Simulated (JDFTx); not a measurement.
# BaO (Fm-3m) in JDFTx: notebook

Runs on BaO. Level: RPBE. Tasks: equation of state.

All numbers are computed with JDFTx 1.7.0 (patched build); they aren't measurements. Logs are shortened: lines on timing, memory, paths and dates and some standing lists are left out, and cuts for length are marked. The log counts tension as positive stress, the text compression.

### 1 The structure

It takes space group Fm-3m (No. 225, cubic). Conventional cell: a = 5.500 Å, b = 5.500 Å, c = 5.500 Å, α = 90.00°, β = 90.00°, γ = 90.00°. Ba (site symmetry m-3m) has 6 O at 2.75 Å as nearest neighbours. O (site symmetry m-3m) is surrounded by 6 Ba at 2.75 Å.

### 2 Equation of state, RPBE, 19.55 Å³/atom (volume scaled by 0.94)

BaO.in

```
lattice \
    0.0000000000     5.0906610177     5.0906610177 \
    5.0906610177     0.0000000000     5.0906610177 \
    5.0906610177     5.0906610177     0.0000000000
coords-type Cartesian
ion Ba     0.0000000000     0.0000000000     0.0000000000 1
ion O      5.0906610177     5.0906610177     5.0906610177 1

ion-species pseudo/Ba.upf
ion-species pseudo/O.upf
elec-cutoff 42 336
elec-ex-corr gga-x-rpbe gga-c-pbe
kpoint-folding 8 8 8
elec-smearing Fermi 0.0018374661
elec-n-bands 14
electronic-SCF nIterations 100 energyDiffThreshold 1e-09
electronic-minimize nIterations 30 energyDiffThreshold 1e-7
forces-output-coords Cartesian

dump-name run.$VAR
dump End Ecomponents EigStats BandEigs Kpoints Forces Stress ElecDensity Dtot KEdensity
```

Potentials or basis: PseudoDojo-SR-PBE-0.5-standard.

The run is started by

```console
$ jdftx -c 1 -i BaO.in -o BaO.out
```

The program printed:

```text
*************** JDFTx 1.7.0 (patched build) ***************

Input parsed successfully to the following command list (including defaults):
[... the input with its defaults ...]

---------- Setting up symmetries ----------

Found 48 point-group symmetries of the bravais lattice
Found 48 space-group symmetries with basis
Applied RMS atom displacement 0 bohrs to make symmetries exact.

---------- Initializing the Grid ----------
R =
[            0      5.09066      5.09066  ]
[      5.09066            0      5.09066  ]
[      5.09066      5.09066            0  ]
unit cell volume = 263.847
G =
[  -0.617129   0.617129   0.617129  ]
[   0.617129  -0.617129   0.617129  ]
[   0.617129   0.617129  -0.617129  ]
Minimum fftbox size, Smin = [  60  60  60  ]
Chosen fftbox size, S = [  60  60  60  ]

---------- Initializing tighter grid for wavefunction operations ----------
R =
[            0      5.09066      5.09066  ]
[      5.09066            0      5.09066  ]
[      5.09066      5.09066            0  ]
unit cell volume = 263.847
G =
[  -0.617129   0.617129   0.617129  ]
[   0.617129  -0.617129   0.617129  ]
[   0.617129   0.617129  -0.617129  ]
Minimum fftbox size, Smin = [  44  44  44  ]
Chosen fftbox size, S = [  48  48  48  ]

---------- Exchange Correlation functional ----------
Initialized LibXC exchange functional 'Hammer, Hansen, and Norskov'
Initialized LibXC correlation functional 'Perdew, Burke & Ernzerhof'

---------- Setting up pseudopotentials ----------
Width of ionic core gaussian charges (only for fluid interactions / plotting) set to 0

Reading pseudopotential file 'pseudo/Ba.upf':
  'Ba' pseudopotential, 'PBE' functional
  Generated using ONCVPSP code by D. R. Hamann
  10 valence electrons, 3 orbitals, 8 projectors, 1001 radial grid points, with lMax = 3
    5S    l: 0   occupation:  2.0   eigenvalue: -1.237518
    5P    l: 1   occupation:  6.0   eigenvalue: -0.688554
    6S    l: 0   occupation:  2.0   eigenvalue: -0.118700
  Core radius for overlap checks: 2.05 bohrs.

Reading pseudopotential file 'pseudo/O.upf':
  'O' pseudopotential, 'PBE' functional
  Generated using ONCVPSP code by D. R. Hamann
  6 valence electrons, 2 orbitals, 5 projectors, 936 radial grid points, with lMax = 2
    2S    l: 0   occupation:  2.0   eigenvalue: -0.880572
    2P    l: 1   occupation:  4.0   eigenvalue: -0.331869
  Core radius for overlap checks: 1.39 bohrs.

Initialized 2 species with 2 total atoms.

Folded 1 k-points by 8x8x8 to 512 k-points.

---------- Setting up k-points, bands, fillings ----------
Reduced to 29 k-points under symmetry.
Computing the number of bands and number of electrons
Calculating initial fillings.
nElectrons:  16.000000   nBands: 14   nStates: 29

----- Setting up reduced wavefunction bases (one per k-point) -----
average nbasis = 3429.256 , ideal nbasis = 3430.208

---------- Setting up ewald sum ----------
Optimum gaussian width for ewald sums = 2.312090 bohr.
Real space sum over 1331 unit cells with max indices [  5  5  5  ]
Reciprocal space sum over 2197 terms with max indices [  6  6  6  ]

---------- Allocating electronic variables ----------
Initializing wave functions:  linear combination of atomic orbitals
Note: number of bands (14) exceeds available atomic orbitals (9)
Ba pseudo-atom occupations:   s ( 2 2 )  p ( 6 )
O pseudo-atom occupations:   s ( 2 )  p ( 4 )
	FillingsUpdate:  mu: +0.698003324  nElectrons: 16.000000
LCAOMinimize: Iter:   0  F: -41.4159198837793738  |grad|_K:  1.282e-02  alpha:  1.000e+00
	FillingsUpdate:  mu: +0.615129030  nElectrons: 16.000000
LCAOMinimize: Iter:   1  F: -41.5785358297616625  |grad|_K:  8.873e-03  alpha:  1.853e-01  linmin: -2.911e-01  cgtest:  8.398e-01
LCAOMinimize: Encountered beta<0, resetting CG.
[... 21 lines of inner loops ...]
LCAOMinimize: Iter:   8  F: -41.6733566940000273  |grad|_K:  1.313e-06  alpha:  3.674e-01  linmin:  8.441e-05  cgtest: -4.178e-04
	FillingsUpdate:  mu: +0.490987953  nElectrons: 16.000000
LCAOMinimize: Iter:   9  F: -41.6733566977309096  |grad|_K:  6.565e-08  alpha:  7.612e-01  linmin: -8.016e-04  cgtest:  8.099e-03
LCAOMinimize: Converged (|Delta F|<1.000000e-06 for 2 iters).

-------- Electronic minimization -----------
Will mix electronic density at each iteration.
	FillingsUpdate:  mu: +0.490987953  nElectrons: 16.000000
	FillingsUpdate:  mu: +0.424498626  nElectrons: 16.000000
SCF: Cycle:  0   F: -41.648500560250511   dF: +2.486e-02   |Residual|: 3.031e-01   |deigs|: 2.482e-01
	FillingsUpdate:  mu: +0.379151385  nElectrons: 16.000000
SCF: Cycle:  1   F: -41.763355411568490   dF: -1.149e-01   |Residual|: 1.705e-01   |deigs|: 5.421e-02
	FillingsUpdate:  mu: +0.395640039  nElectrons: 16.000000
SCF: Cycle:  2   F: -41.800183115903152   dF: -3.683e-02   |Residual|: 2.577e-02   |deigs|: 1.927e-02
	FillingsUpdate:  mu: +0.400373869  nElectrons: 16.000000
SCF: Cycle:  3   F: -41.801290257165611   dF: -1.107e-03   |Residual|: 1.152e-02   |deigs|: 4.939e-03
	FillingsUpdate:  mu: +0.400683931  nElectrons: 16.000000
SCF: Cycle:  4   F: -41.801635144375709   dF: -3.449e-04   |Residual|: 6.527e-03   |deigs|: 3.050e-03
	FillingsUpdate:  mu: +0.401463705  nElectrons: 16.000000
SCF: Cycle:  5   F: -41.801840873055575   dF: -2.057e-04   |Residual|: 1.423e-03   |deigs|: 2.578e-03
	FillingsUpdate:  mu: +0.401627655  nElectrons: 16.000000
SCF: Cycle:  6   F: -41.801928193334362   dF: -8.732e-05   |Residual|: 9.508e-04   |deigs|: 2.281e-03
	FillingsUpdate:  mu: +0.401730803  nElectrons: 16.000000
SCF: Cycle:  7   F: -41.801977186168870   dF: -4.899e-05   |Residual|: 1.760e-03   |deigs|: 1.567e-03
[... 39 lines left out ...]
SCF: Cycle: 27   F: -41.802058152877123   dF: -1.080e-08   |Residual|: 3.219e-06   |deigs|: 1.057e-04
	FillingsUpdate:  mu: +0.401863564  nElectrons: 16.000000
SCF: Cycle: 28   F: -41.802058157441664   dF: -4.565e-09   |Residual|: 6.591e-06   |deigs|: 6.883e-05
	FillingsUpdate:  mu: +0.401863290  nElectrons: 16.000000
SCF: Cycle: 29   F: -41.802058162139126   dF: -4.697e-09   |Residual|: 5.366e-06   |deigs|: 9.521e-05
	FillingsUpdate:  mu: +0.401863005  nElectrons: 16.000000
SCF: Cycle: 30   F: -41.802058164566567   dF: -2.427e-09   |Residual|: 7.400e-07   |deigs|: 8.033e-05
	FillingsUpdate:  mu: +0.401862851  nElectrons: 16.000000
SCF: Cycle: 31   F: -41.802058166640222   dF: -2.074e-09   |Residual|: 8.640e-07   |deigs|: 1.008e-04
	FillingsUpdate:  mu: +0.401862951  nElectrons: 16.000000
SCF: Cycle: 32   F: -41.802058167776885   dF: -1.137e-09   |Residual|: 2.030e-06   |deigs|: 9.521e-05
	FillingsUpdate:  mu: +0.401862941  nElectrons: 16.000000
SCF: Cycle: 33   F: -41.802058168625450   dF: -8.486e-10   |Residual|: 3.576e-06   |deigs|: 9.702e-05
	FillingsUpdate:  mu: +0.401863135  nElectrons: 16.000000
SCF: Cycle: 34   F: -41.802058169086443   dF: -4.610e-10   |Residual|: 7.603e-06   |deigs|: 8.980e-05
SCF: Converged (|Delta E|<1.000000e-09 for 2 iters).

Setting wave functions to eigenvectors of Hamiltonian

# Stress tensor in Cartesian coordinates [Eh/a0^3]:
[ -0.000376483            0            0  ]
[            0 -0.000376483            0  ]
[            0            0 -0.000376483  ]

# Ionic positions in cartesian coordinates:
ion Ba   0.000000000000000   0.000000000000000   0.000000000000000 1
ion O   5.090661017700000   5.090661017700000   5.090661017700000 1

# Forces in Cartesian coordinates:
force Ba   0.000000000000000  -0.000000000000000   0.000000000000000 1
force O  -0.000000000000000   0.000000000000000  -0.000000000000000 1

# Energy components:
   Eewald =      -37.0437741600977191
       EH =        6.9351639227064332
     Eloc =      -22.8099959139945696
      Enl =        1.3567858188302147
      Exc =      -10.9208664683618846
 Exc_core =        2.8644102979950126
       KE =       17.8162183338433415
-------------------------------------
     Etot =      -41.8020581690791744
       TS =        0.0000000000072722
-------------------------------------
        F =      -41.8020581690864432

IonicMinimize: Iter:   0  F: -41.802058169086443  |grad|_K:        nan
IonicMinimize: None of the convergence criteria satisfied after 0 iterations.

#--- Lowdin population analysis ---
# oxidation-state Ba +1.718
# oxidation-state O -1.366

Dumping 'run.eigStats' ...
	eMin: -0.588160 at state 0 ( [ +0.000000 +0.000000 +0.000000 ] spin 0 )
	HOMO: +0.366567 at state 20 ( [ +0.000000 +0.500000 +0.500000 ] spin 0 )
	mu  : +0.401863
	LUMO: +0.436089 at state 20 ( [ +0.000000 +0.500000 +0.500000 ] spin 0 )
	eMax: +0.750288 at state 28 ( [ +0.250000 +0.500000 -0.250000 ] spin 0 )
	HOMO-LUMO gap: +0.069522
	Optical gap  : +0.069522 at state 20 ( [ +0.000000 +0.500000 +0.500000 ] spin 0 )
Done!
[note: the Lowdin charges miss the electrons that lie outside the files' atomic orbitals]
[note: mu as printed may lie anywhere between the filled and the empty levels]
```

It took 4.5 min on 1 thread of Arm Neoverse V1, shared host; peak memory 0.15 GiB.

Results:

- Free energy: -1137.4920 eV
- Pressure: 11.1 GPa
- Band gap on the k mesh: 1.89 eV, direct

Caveat: the potentials were made for another functional, which shifts forces and pressure; spin-orbit coupling is left out, which moves the levels of the heavy elements.

### 3 Equation of state, RPBE, 19.97 Å³/atom (volume scaled by 0.96)

BaO.in

```
lattice \
    0.0000000000     5.1265119244     5.1265119244 \
    5.1265119244     0.0000000000     5.1265119244 \
    5.1265119244     5.1265119244     0.0000000000
coords-type Cartesian
ion Ba     0.0000000000     0.0000000000     0.0000000000 1
ion O      5.1265119244     5.1265119244     5.1265119244 1

ion-species pseudo/Ba.upf
ion-species pseudo/O.upf
elec-cutoff 42 336
elec-ex-corr gga-x-rpbe gga-c-pbe
kpoint-folding 8 8 8
elec-smearing Fermi 0.0018374661
elec-n-bands 14
electronic-SCF nIterations 100 energyDiffThreshold 1e-09
electronic-minimize nIterations 30 energyDiffThreshold 1e-7
forces-output-coords Cartesian

dump-name run.$VAR
dump End Ecomponents EigStats BandEigs Kpoints Forces Stress
```

Potentials or basis: PseudoDojo-SR-PBE-0.5-standard.

The run is started by

```console
$ jdftx -c 1 -i BaO.in -o BaO.out
```

It took 4.7 min on 1 thread of Arm Neoverse V1, shared host; peak memory 0.14 GiB.

Results (log left out):

| Quantity | Value |
| --- | --- |
| Free energy | -1137.5437 eV |
| Pressure | 8.9 GPa |
| Band gap on the k mesh | 1.98 eV, direct |

Caveat: the potentials were made for another functional, which shifts forces and pressure; spin-orbit coupling is left out, which moves the levels of the heavy elements.

### 4 Equation of state, RPBE, 20.38 Å³/atom (volume scaled by 0.98)

Changes to BaO.in since step 3:

```diff
@@ -1,8 +1,8 @@
 lattice \
-    0.0000000000     5.1265119244     5.1265119244 \
-    5.1265119244     0.0000000000     5.1265119244 \
-    5.1265119244     5.1265119244     0.0000000000
+    0.0000000000     5.1618682961     5.1618682961 \
+    5.1618682961     0.0000000000     5.1618682961 \
+    5.1618682961     5.1618682961     0.0000000000
 coords-type Cartesian
 ion Ba     0.0000000000     0.0000000000     0.0000000000 1
-ion O      5.1265119244     5.1265119244     5.1265119244 1
+ion O      5.1618682961     5.1618682961     5.1618682961 1
```

The run is started by

```console
$ jdftx -c 1 -i BaO.in -o BaO.out
```

Wall time 4.5 min (1 thread of Arm Neoverse V1, shared host); peak memory 0.15 GiB.

The run converged. Its results:

```
Free energy            : -1137.5845 eV
Pressure               : 6.9 GPa
Band gap on the k mesh : 2.06 eV, direct
```

Caveat: the potentials were made for another functional, which shifts forces and pressure; spin-orbit coupling is left out, which moves the levels of the heavy elements.

### 5 Equation of state, RPBE, 20.80 Å³/atom

Changes to BaO.in since step 4:

```diff
@@ -1,8 +1,8 @@
 lattice \
-    0.0000000000     5.1618682961     5.1618682961 \
-    5.1618682961     0.0000000000     5.1618682961 \
-    5.1618682961     5.1618682961     0.0000000000
+    0.0000000000     5.1967468427     5.1967468427 \
+    5.1967468427     0.0000000000     5.1967468427 \
+    5.1967468427     5.1967468427     0.0000000000
 coords-type Cartesian
 ion Ba     0.0000000000     0.0000000000     0.0000000000 1
-ion O      5.1618682961     5.1618682961     5.1618682961 1
+ion O      5.1967468427     5.1967468427     5.1967468427 1
```

The run is started by

```console
$ jdftx -c 1 -i BaO.in -o BaO.out
```

Run time: 4.7 min. Hardware: 1 thread of Arm Neoverse V1, shared host; peak memory 0.15 GiB.

Results (log left out):

* Free energy: -1137.6156 eV
* Pressure: 5.1 GPa
* Band gap on the k mesh: 2.13 eV, direct

Caveat: the potentials were made for another functional, which shifts forces and pressure; spin-orbit coupling is left out, which moves the levels of the heavy elements.

### 6 Equation of state, RPBE, 21.21 Å³/atom (volume scaled by 1.02)

Changes to BaO.in since step 5:

```diff
@@ -1,8 +1,8 @@
 lattice \
-    0.0000000000     5.1967468427     5.1967468427 \
-    5.1967468427     0.0000000000     5.1967468427 \
-    5.1967468427     5.1967468427     0.0000000000
+    0.0000000000     5.2311633877     5.2311633877 \
+    5.2311633877     0.0000000000     5.2311633877 \
+    5.2311633877     5.2311633877     0.0000000000
 coords-type Cartesian
 ion Ba     0.0000000000     0.0000000000     0.0000000000 1
-ion O      5.1967468427     5.1967468427     5.1967468427 1
+ion O      5.2311633877     5.2311633877     5.2311633877 1
```

Potentials or basis: PseudoDojo-SR-PBE-0.5-standard.

The run is started by

```console
$ jdftx -c 1 -i BaO.in -o BaO.out
```

It took 4.5 min on 1 thread of Arm Neoverse V1, shared host; peak memory 0.15 GiB.

The run converged. Its results:

| Item | Value |
| --- | --- |
| Free energy | -1137.6380 eV |
| Pressure | 3.5 GPa |
| Band gap on the k mesh | 2.19 eV, direct |

Caveat: the potentials were made for another functional, which shifts forces and pressure; spin-orbit coupling is left out, which moves the levels of the heavy elements.

### 7 Equation of state, RPBE, 21.63 Å³/atom (volume scaled by 1.04)

Changes to BaO.in since step 6:

```diff
@@ -1,8 +1,8 @@
 lattice \
-    0.0000000000     5.2311633877     5.2311633877 \
-    5.2311633877     0.0000000000     5.2311633877 \
-    5.2311633877     5.2311633877     0.0000000000
+    0.0000000000     5.2651329330     5.2651329330 \
+    5.2651329330     0.0000000000     5.2651329330 \
+    5.2651329330     5.2651329330     0.0000000000
 coords-type Cartesian
 ion Ba     0.0000000000     0.0000000000     0.0000000000 1
-ion O      5.2311633877     5.2311633877     5.2311633877 1
+ion O      5.2651329330     5.2651329330     5.2651329330 1
```

The run is started by

```console
$ jdftx -c 1 -i BaO.in -o BaO.out
```

Wall time 4.6 min (1 thread of Arm Neoverse V1, shared host); peak memory 0.15 GiB.

The run converged. Its results:

```yaml
Free_energy: -1137.6524 eV
Pressure: 2.1 GPa
Band_gap_on_the_k_mesh: 2.25 eV, direct
```

Caveat: the potentials were made for another functional, which shifts forces and pressure; spin-orbit coupling is left out, which moves the levels of the heavy elements.

### 8 Equation of state, RPBE, 22.04 Å³/atom (volume scaled by 1.06)

Changes to BaO.in since step 7:

```diff
@@ -1,8 +1,8 @@
 lattice \
-    0.0000000000     5.2651329330     5.2651329330 \
-    5.2651329330     0.0000000000     5.2651329330 \
-    5.2651329330     5.2651329330     0.0000000000
+    0.0000000000     5.2986697158     5.2986697158 \
+    5.2986697158     0.0000000000     5.2986697158 \
+    5.2986697158     5.2986697158     0.0000000000
 coords-type Cartesian
 ion Ba     0.0000000000     0.0000000000     0.0000000000 1
-ion O      5.2651329330     5.2651329330     5.2651329330 1
+ion O      5.2986697158     5.2986697158     5.2986697158 1
```

The run is started by

```console
$ jdftx -c 1 -i BaO.in -o BaO.out
```

Run time: 4.7 min. Hardware: 1 thread of Arm Neoverse V1, shared host; peak memory 0.16 GiB.

Results (log left out):

```yaml
Free_energy: -1137.6598 eV
Pressure: 0.8 GPa
Band_gap_on_the_k_mesh: 2.31 eV, direct
```

Caveat: the potentials were made for another functional, which shifts forces and pressure; spin-orbit coupling is left out, which moves the levels of the heavy elements.

### 9 Equation of state, RPBE

Potentials or basis: PseudoDojo-SR-PBE-0.5-standard.

This step only gathers the single runs of the series.

What came out:

```yaml
Equilibrium_volume: "22.32 Å³/atom (rough: see the caveat)"
Bulk_modulus: 61 GPa (rough)
```

Energy against volume, from the lowest point:
| volume (Å³/atom) | energy (meV/atom) |
| --- | --- |
| 19.549 | 83.91 |
| 19.965 | 58.03 |
| 20.381 | 37.64 |
| 20.797 | 22.08 |
| 21.213 | 10.90 |
| 21.629 | 3.67 |
| 22.045 | 0.00 |

Caveat: the minimum lies near or beyond the end of the volumes run; the potentials were made for another functional, which shifts forces and pressure.
